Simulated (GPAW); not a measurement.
The system is Ti.

```
CELL_PARAMETERS angstrom
2.95000 0.00000 0.00000
-1.47500 2.55477 0.00000
0.00000 0.00000 4.68000
ATOMIC_POSITIONS crystal
Ti 0.66667 0.33333 0.75000
Ti 0.33333 0.66667 0.25000
```

```yaml
Program: GPAW 26.7.0
Task: relaxation of cell and atoms
Functional: BLYP
Dispersion: D4
Potentials_or_basis: PAW data sets generated in the run's folder for this functional
Cutoff: 600 eV
Basis: pw
k_mesh: 10 × 10 × 6
Occupations: fermi-dirac, width 0.05 eV
Spin: no spin polarisation
```

At the start: pressure -3.1 GPa; volume 17.64 Å³/atom.

Task: How do energy, volume and symmetry change on relaxing?

Result: Over 12 steps the energy falls by 2.7 meV/atom and the volume is 17.14 Å³/atom (-2.8 %); space group P6_3/mmc (No. 194, to 0.05 Å).

The path:
```csv
step,energy change (eV),largest force (eV/Å),pressure (GPa),volume (Å³)
1,0.0000,0.0000,-3.10,35.27
2,-0.0023,0.0000,-2.58,35.09
3,-0.0050,0.0000,-1.60,34.76
4,-0.0054,0.0000,-0.29,34.35
5,-0.0023,0.0000,1.10,33.94
6,-0.0025,0.0000,1.05,33.95
7,-0.0028,0.0001,0.95,33.98
8,-0.0033,0.0000,0.81,34.02
9,-0.0038,0.0000,0.63,34.07
10,-0.0044,0.0000,0.42,34.14
11,-0.0049,0.0000,0.20,34.20
12,-0.0053,0.0000,-0.03,34.27
```

Final structure:
```
Ti
1.0
     2.92680    0.00000    0.00000
    -1.46340    2.53468    0.00000
     0.00000    0.00000    4.61982
Ti
2
Direct
  0.66667 0.33333 0.75000
  0.33333 0.66667 0.25000
```

Caveat: the real-space grid changes only in steps as the cell moves; pairwise dispersion overbinds metals, which lowers pressure and volume.

Cost: the BLYP+D4 cell relaxation behind this (2 atoms in its input) took 6.3 min on one thread of Arm Neoverse V1. The host was shared with other jobs, which can slow a run.
